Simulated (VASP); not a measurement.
**MnCrTe2 under changes of volume**

One of the cells (22.716 Å³/atom); the others are scaled copies at fixed shape and fractional positions:

```xyz
4
Lattice="4.2029 0.0000 0.0000 -2.1015 3.6399 0.0000 0.0000 0.0000 5.9395" Properties=species:S:1:pos:R:3 pbc="T T T"
Te    2.1015    1.2133    4.4224
Te    0.0000    2.4266    1.5171
Mn    0.0000    0.0000    0.0000
Cr    0.0000    0.0000    2.9697
```

The cell comes from a database or a generator and needn't be the stable form of this composition.

```yaml
Program: VASP 6.6.1
Functional: PBE
Potentials_or_basis: VASP PAW PBE potentials, release 64 (Te, Mn_pv, Cr_pv)
Cutoff: 520 eV
k_mesh: 7 × 7 × 5
Occupations: fermi-dirac, width 0.05 eV
Spin: collinear spin, ferromagnetic start
Starting_moments: "[0.0, 0.0, 4.0, 3.0] μB"
```

```tsv
volume (Å³/atom)	energy over the lowest point (meV/atom)	pressure (GPa)	moment (μB per cell)	largest force (eV/Å)
20.934	?	?	?	?
21.379	8.77	2.9	7.23	0.031
21.825	2.58	1.6	7.32	0.041
22.716	0.00	-0.5	7.53	0.043
23.161	2.84	-1.5	7.63	0.043
23.606	8.13	-2.3	7.72	0.043
```

Q: What does the run at 20.934 Å³/atom give?

A: Energy over the lowest point 19.06 meV/atom; pressure 4.4 GPa; moment 7.13 μB per cell; largest force 0.010 eV/Å.

Worked out: A Birch-Murnaghan fit of order 3 (a polynomial in V^(-2/3)) to the other rows has its minimum at 22.46 Å³/atom with B0 = V·E''(V) = 52 GPa and B' = 4.7 at fixed shape and positions, which overstates the stiffness. It gives 18.70 meV/atom at 20.934 Å³/atom, against the run's 19.06, and -dE/dV = 4.3 GPa, against 4.4. A straight line through the other rows of the moment, of slope 0.223 μB per Å³/atom, extrapolates to 7.13 μB, against the run's 7.13.

Energies are extrapolated to zero smearing.

Caveats: only a ferromagnetic start was run, and an antiferromagnetic order may lie lower in energy.

Timing: 6 timed runs behind this (PBE equation of state; inputs of 4 atoms) took 3.1 to 4.6 min of wall time each (median 3.6 min), on one MPI rank of AMD EPYC 7R43 (Zen 3). Launch command: `mpirun -np 1 vasp_std > vasp.out`. The hosts were shared with other jobs, which can slow a run.
